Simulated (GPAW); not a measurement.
Runs of GPAW 26.7.0 on CdS (Greenockite). Symmetry: P6_3mc, No. 186, hexagonal system. Conventional cell: a = 4.150 Å, b = 4.150 Å, c = 6.737 Å, α = 90.00°, β = 90.00°, γ = 120.00°. Cd (site symmetry 3m) is surrounded by 4 S at 2.53 to 2.54 Å. S (site symmetry 3m) has 4 Cd at 2.53 to 2.54 Å as nearest neighbours. 

```tsv
task	level	potentials or basis	spin	cell	k mesh	cutoff (eV)	smearing	band path	band points	spin axis theta (degrees)	spin axis phi (degrees)	eigensolver	gap on the mesh (eV)	pressure (GPa)	relaxed volume (Å³/atom)	largest force (eV/Å)
band structure	vdW-DF2	GPAW PAW data sets (gpaw-data 1.2.1), pw	SOC, no magnetisation	as given	5 × 5 × 3	600	fermi-dirac 0.05 eV	GMKGALHA,LM,KH	100	90	45	-	1.02	-	-	0.06
band structure	revTPSS	GPAW PAW data sets (gpaw-data 1.2.1), pw	SOC, no magnetisation	as given	5 × 5 × 3	600	fermi-dirac 0.05 eV	GMKGALHA,LM,KH	100	90	0	davidson	1.30	0.8	-	0.07
single point	PBE	GPAW PAW data sets (gpaw-data 1.2.1), pw	off	as given	7 × 7 × 4	600	gaussian 0.018 eV	-	-	-	-	-	1.18	1.8	-	0.07
relaxation of cell and atoms	SCAN+D3	GPAW PAW data sets (gpaw-data 1.2.1), pw	off	relaxed	5 × 5 × 3	600	fermi-dirac 0.05 eV	-	-	-	-	-	1.56	0.0	24.92	0.01
relaxation of cell and atoms	r2SCAN+D3(BJ)	GPAW PAW data sets (gpaw-data 1.2.1), pw	off	relaxed	5 × 5 × 3	600	fermi-dirac 0.05 eV	-	-	-	-	-	1.63	-0.2	25.06	0.02
relaxation of cell and atoms	revPBE	the program's PAW data sets (release 1.2.1) made for this functional, pw	off	relaxed	5 × 5 × 3	600	fermi-dirac 0.05 eV	-	-	-	-	-	1.17	0.0	(b)	0.01
band structure	TASK	GPAW PAW data sets (gpaw-data 1.2.1), pw	SOC, no magnetisation	as given	5 × 5 × 3	600	fermi-dirac 0.05 eV	GMKGALHA,LM,KH	100	0	0	-	2.69	5.7	-	0.07
band structure	mBEEF	GPAW PAW data sets (gpaw-data 1.2.1), pw	SOC, no magnetisation	as given	5 × 5 × 3	600	fermi-dirac 0.05 eV	GMKGALHA,LM,KH	60	90	45	-	1.91	(a)	-	0.07
band structure	C09-vdW	GPAW PAW data sets (gpaw-data 1.2.1), pw	SOC, no magnetisation	as given	5 × 5 × 3	600	fermi-dirac 0.05 eV	GMKGALHA,LM,KH	100	90	45	-	1.07	-	-	0.06
band structure	PBE	SG15 ONCV 1.2, pw	off	as given	5 × 5 × 3	1100	fermi-dirac 0.05 eV	GMKGALHA,LM,KH	80	-	-	-	1.20	2.3	-	0.07
single point	PBE	GPAW PAW data sets (gpaw-data 1.2.1), pw	off	as given	7 × 7 × 4	600	gaussian 0.029 eV	-	-	-	-	-	1.18	1.8	-	0.07
```

**Question.** Fill in the values left out.

**Answer.** (a) 1.5; (b) 26.72.

Caveats: the PAW data sets were made with another functional, which shifts forces and pressure a little (some runs); spin-orbit coupling was added after a scalar SCF, so levels and gaps hold it while energy, forces, pressure and moments don't (some runs); this program's spin-orbit splittings come out too wide for heavy elements (some runs); the real-space grid changes only in steps as the cell moves (some runs).

A k mesh can miss the band edges, and rows without SOC leave out spin-orbit coupling on Cd.

The runs don't all hold the same shells in valence.

Timing: 11 timed runs behind this (inputs of 4 atoms) needed 42 s to 9.3 min of wall time each (median 2.9 min), on one thread of various AMD EPYC, Arm Neoverse and Intel Xeon processors. Of these: PBE single point (2 runs), 42 to 44 s each; revPBE cell relaxation, 80 s; C09-vdW band structure, 2.9 min; r2SCAN+D3(BJ) cell relaxation, 3.6 min; SCAN+D3 cell relaxation, 7.2 min; TASK band structure, 9.3 min. The times give a sense of scale, and aren't a controlled comparison. The hosts were shared, so the times are rough.
